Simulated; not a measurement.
# CdIn2Te4: a Te atom hops into a vacancy

Aim: the barrier for Te6 to jump 4.23 Å into the empty Te site beside it, in a 1×1×2 supercell of CdIn2Te4 with one Te atom removed. The band relaxes its own ends first.

Method: DFT PBE, plane waves, PAW, scalar-relativistic, no spin polarisation.

The cell holds 13 atoms (Cd2In4Te7): a = 6.191 Å, b = 6.191 Å, c = 15.158 Å, α = 65.89°, β = 65.89°, γ = 90.00°.

The empty site lies at (4.71, 7.82, -1.61) Å, and Te6 starts at (7.71, 7.78, -4.59) Å. All atoms were shaken by about 0.02 Å to break the symmetry.

Coordinates:

```xyz
13
Lattice="0.0000 6.1910 0.0000 6.1910 0.0000 0.0000 6.1910 6.1910 -12.3731" Properties=species:S:1:pos:R:3 pbc="T T T"
Cd    0.0036    0.0098    0.0045
In    3.1244    3.1047   -0.0136
In    3.1178    6.1550   -3.1132
Te    4.6923    4.5802   -4.5458
Te    1.4787    4.5912   -1.6089
Te    7.7134    7.7847   -4.5944
Cd    3.0973    3.1263   -6.1963
In    6.1748    6.2223   -6.1964
In    6.1874    9.2643   -9.2776
Te    7.8311    7.6815  -10.7851
Te    4.5909    7.6816   -7.8090
Te   10.7668   10.9037  -10.7651
Te    7.8037    4.7251   -7.8147
```

The structure above is the start of the run; the results belong to its end.

| quantity | value |
| --- | --- |
| relaxation of the ends | 2.067 eV lower, moves up to 0.84 Å; 2.044 eV lower, moves up to 0.85 Å |
| barrier forwards | 1.62 eV |
| barrier backwards | 1.60 eV |
| second end relative to first | +0.024 eV |
| highest image | 2 of 0 to 4, climbing |
| band iterations | 13 |

What this shows: Along this path the system climbs 1.62 eV from the first end (63 kT at 300 K), which at an assumed attempt frequency of 10^13 s⁻¹ means a rate near 10^-14 s⁻¹. The ends differ by 24 meV, though the hop joins like sites: the cell's shape or uneven relaxation parts them, and the barriers carry that doubt. The input switches the test of curvatures off, so the top was not shown to be a first-order saddle. In 13 atoms the vacancy feels its images, and neither cell size nor mesh was tested. The k-mesh is coarse.

Which input would start the first run of this session?

The input that was used; it is not the only one that fits:

crystal.atoms is the first end and neb.final_atoms the second, which differs in Te6 alone.

input.yaml reads:

```yaml
crystal:
  lattice:
    - [0.0, 6.191049, 2.5e-07]
    - [6.191049, 0.0, 2.5e-07]
    - [6.1910495, 6.1910495, -12.3731175]
  atoms:
    - { symbol: Cd, position: [0.00195196, 0.00093639, -0.0003622] }
    - { symbol: In, position: [0.50038044, 0.50356829, 0.00109584] }
    - { symbol: In, position: [0.74256269, 0.25198325, 0.25161032] }
    - { symbol: Te, position: [0.37241142, 0.39051807, 0.36739494] }
    - { symbol: Te, position: [0.61156111, 0.10881337, 0.13003083] }
    - { symbol: Te, position: [0.8860858, 0.87458233, 0.37131868] }
    - { symbol: Cd, position: [0.00419412, -0.0004913, 0.50078398] }
    - { symbol: In, position: [0.50424915, 0.49657651, 0.50079648] }
    - { symbol: In, position: [0.74658712, 0.24958249, 0.74982258] }
    - { symbol: Te, position: [0.36908373, 0.39324345, 0.8716598] }
    - { symbol: Te, position: [0.60962766, 0.11042203, 0.63112412] }
    - { symbol: Te, position: [0.89116859, 0.86906163, 0.87003599] }
    - { symbol: Te, position: [0.13162642, 0.62888812, 0.63158755] }
kpoints:
  mp_grid: { grid: [3, 3, 1] }
magnetization:
  spin_polarized: false
scf:
  occupations: { method: gaussian, width: 0.1 }
hamiltonian:
  pseudopotentials: { kind: paw }
  xc: pbe
basis:
  ecutwfc: 420
neb:
  images: 3
  relax_end_points: true
  climbing: true
  f_tol: 0.05
  max_iterations: 40
  order_check: false
  final_atoms:
    - { symbol: Cd, position: [0.00195196, 0.00093639, -0.0003622] }
    - { symbol: In, position: [0.50038044, 0.50356829, 0.00109584] }
    - { symbol: In, position: [0.74256269, 0.25198325, 0.25161032] }
    - { symbol: Te, position: [0.37241142, 0.39051807, 0.36739494] }
    - { symbol: Te, position: [0.61156111, 0.10881337, 0.13003083] }
    - { symbol: Te, position: [1.13371948, 0.6315371, 0.12996069] }
    - { symbol: Cd, position: [0.00419412, -0.0004913, 0.50078398] }
    - { symbol: In, position: [0.50424915, 0.49657651, 0.50079648] }
    - { symbol: In, position: [0.74658712, 0.24958249, 0.74982258] }
    - { symbol: Te, position: [0.36908373, 0.39324345, 0.8716598] }
    - { symbol: Te, position: [0.60962766, 0.11042203, 0.63112412] }
    - { symbol: Te, position: [0.89116859, 0.86906163, 0.87003599] }
    - { symbol: Te, position: [0.13162642, 0.62888812, 0.63158755] }
```

Command:

```console
$ dft run input.yaml --threads 4 --pin off --max-ram 8192MiB --backend cpu --events-out ev --progress --plain --runs-dir out
```

Cost: the run behind this (13 atoms in its input) took 9.8 min of wall time on 4 threads of Arm Neoverse V1, with a peak memory of 2.4 GiB. The host was shared, so the time is rough. The program was a development build.
